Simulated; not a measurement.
The system is Au.

```
CELL_PARAMETERS angstrom
-1.65727 1.65727 1.65727
1.65727 -1.65727 1.65727
1.65727 1.65727 -1.65727
ATOMIC_POSITIONS crystal
Au 0.00000 0.00000 0.00000
```

This isn't the form of Au at room conditions, which is fcc.

Base run:

| Quantity | Value |
| --- | --- |
| Program | unnamed code |
| Functional | PBEsol |
| Potentials or basis | all-electron LAPW, scalar-relativistic |
| Cutoff | 251 eV |
| Density cutoff | 1003 eV |
| Basis error allowed | 0.001 eV/atom |
| k mesh | 11 × 11 × 11 |
| Occupations | fermi-dirac, width 0.05 eV |
| Spin | no spin polarisation |

Its results: pressure -8.9 GPa.

Q: After a change of settings the same cell gave: pressure -9.5 GPa. Which change was it?
A. k mesh from 11 × 11 × 11 to 8 × 8 × 8
B. functional from PBEsol to r2SCAN
C. functional from PBEsol to LDA
D. functional from PBEsol to LDA; occupations from fermi-dirac, width 0.05 eV to gaussian, width 0.1 eV

A: A.

Caveats: the k mesh is thin for a metal, which can move the energy by tens of meV per atom (some runs).

Not every run made on this cell is shown here.

Wall-clock times: LDA single point, 6.9 s; LDA band structure, 7 s; PBEsol band structure (2 runs), 7.3 to 7.6 s each; r2SCAN band structure, 14 s. They ran on one thread of various Arm Neoverse and Intel Xeon processors. The times give a sense of scale, and aren't a controlled comparison. The hosts were shared, and the program was a development build.
